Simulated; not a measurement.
GdP:

```
Gd P
1.0
     0.00000    2.86994    2.86994
     2.86994    0.00000    2.86994
     2.86994    2.86994    0.00000
Gd P
1 1
Direct
  0.00000 0.00000 0.00000
  0.50000 0.50000 0.50000
```

The cell comes from a database or a generator and needn't be the stable form of this composition.

Base run:

| Quantity | Value |
| --- | --- |
| Program | unnamed code |
| Functional | PBE |
| Potentials or basis | built-in PAW |
| Cutoff | 420 eV (not typed: the program's choice for these potentials) |
| k mesh | 7 × 7 × 7 |
| Occupations | fermi-dirac, width 0.05 eV |
| Spin | collinear spin, ferromagnetic start |
| Starting moments | [10.5, 0.0] μB |
| Fixed moment | 10.5 μB |

Its results: pressure 8.6 GPa; site moments Gd +7.72; P +1.20 μB.

Task: After a change of settings the same cell gave: pressure -0.1 GPa; site moments Gd +1.92; P -0.07 μB. Which change was it?
A. fixed moment from 10.5 μB to 3.5 μB; moments at the start from [10.5, 0.0] to [3.5, 0.0]
B. fixed moment from 10.5 μB to 8.8 μB; moments at the start from [10.5, 0.0] to [8.8, 0.0]
C. fixed moment from 10.5 μB to 14 μB; moments at the start from [10.5, 0.0] to [14.0, 0.0]
D. fixed moment from 10.5 μB to 1.8 μB; moments at the start from [10.5, 0.0] to [1.8, 0.0]

Result: D.

Caveats: the total moment is fixed, so each spin has its own Fermi level; a cell with one magnetic atom can't hold antiferromagnetic order, which such compounds often take; the thresholds are loose for stress.

Run times: 7 timed runs behind this (PBE single point; inputs of 2 atoms) needed 1.6 to 3.1 s of wall time each (median 2.4 s), on 2 threads of Intel Xeon Platinum 8259CL (Skylake/Cascade Lake). Launch command: `dft run input.yaml --threads 2 --pin off --max-ram 5632MiB --backend cpu --events-out ev --progress --plain --runs-dir out`. The hosts were shared with other jobs. The program was a development build.
